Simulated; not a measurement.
# Competing spin states in FeCu2GeS4

```xyz
16
Lattice="-5.3250 5.3250 10.5100 2.6625 -2.6625 5.2550 2.6625 2.6625 -5.2550" Properties=species:S:1:pos:R:3 pbc="T T T"
Fe    0.0000    0.0000    0.0000
Cu    0.0000    2.6625    2.6275
Cu    2.6625    0.0000    2.6275
Ge    0.0000    0.0000    5.2550
S     1.3792    1.3792   -1.3085
S    -1.2833    1.2833    6.5635
S     1.2833    1.2833    3.9465
S     1.2833   -1.2833    6.5635
Fe   -2.6625    2.6625    5.2550
Cu   -2.6625    5.3250    7.8825
Cu    0.0000    2.6625    7.8825
Ge   -2.6625    2.6625   10.5100
S    -1.2833    4.0417    3.9465
S    -3.9458    3.9458   11.8185
S    -1.3792    3.9458    9.2015
S    -1.3792    1.3792   11.8185
```

Method: PBE, PAW datasets, plane waves to 420 eV, 3×6×6 Γ-centred mesh, fermi-dirac occupations of width 0.050 eV. The atoms are fixed and numbered as listed; spin is collinear, without spin-orbit coupling.

The cycle has several fixed points for this cell. Moments (μB):

```tsv
state	Fe1	Fe9	other atoms together	size of the net moment a cell
A	3.08	3.08	0.90	7.97
B	0.00	0.00	0.00	0.00
C	3.05	-3.05	0.00	0.00
```

Site moments are taken in small spheres that don't touch (radius about 0.4 of the atom's shortest bond), so those of the magnetic atoms read low, and they needn't add up to the net moment. State B was run without spin polarisation.

Task: Which state has the lowest energy at zero smearing, and how far up are the others?

Result: State C (antiparallel, compensated) is lowest; A (parallel moments) lies 3.0 meV above it, B (without moments) lies 179 meV above it, all counted an atom of the cell.

Task: How much does the cell gain by forming moments?

Result: 179 meV an atom of the cell, or 1435 meV for each Fe atom, against state B, which has none. A run without spin would miss this and give wrong energies and forces. That state isn't the paramagnet, which keeps its moments, so this is no ordering energy.

The cell is that of a Crystallography Open Database entry, unchanged but doubled along one cell vector so that moments can oppose.

Caveats: only orders that fit this cell and collinear spins were tried, so the true order may need a larger cell or canted moments; atoms and cell are not relaxed, and each state would relax in its own way; semilocal functionals without U often misplace the states of 3d oxides, halides and chalcogenides; the k mesh is coarse, so differences of a few meV are uncertain where a state is a metal; one start a pattern, so a lower state of the same pattern may exist; the atoms stand off equilibrium, with forces up to 0.8 eV/Å.
